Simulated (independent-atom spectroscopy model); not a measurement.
## Cs₂PdC₂: microprobe k-ratios

Material: Cs₂PdC₂, density 4.535 g/cm³ (from a cell in the Crystallography Open Database). k-ratios are calculated against notional pure-element standards by Monte Carlo with 8000 tracks; absorption is included, secondary fluorescence is not, and H to Be give no line. Absorption of lines under 1 keV comes from tables that are poor there, so their k-ratios are uncertain by tens of per cent; lines near an edge of the matrix are ill-defined too.

Input settings:

```yaml
task: "epma"
elements: ["Cs", "Pd", "C"]
counts: [2, 1, 2]
density: 4.535   # g/cm^3
beam_energy: 25.0   # keV
take_off_angle: 52.5   # deg
```

Beam 25 keV at normal incidence, take-off angle 52.5°.

```
 line  mass share (%)  k-ratio  k / mass fraction  escaping fraction  mean depth (nm)
Cs Lα            67.1    0.604               0.90               0.79              840
Pd Lα            26.9    0.244               0.91               0.69              890
 C Kα             6.1   0.0121               0.20               0.03             1000
```

Run: 5.5 s of CPU time on 1 thread of Intel(R) Xeon(R) Processor @ 2.60GHz (shared host), peak memory 0.87 GiB. The time includes the standards where they had not yet been cached.
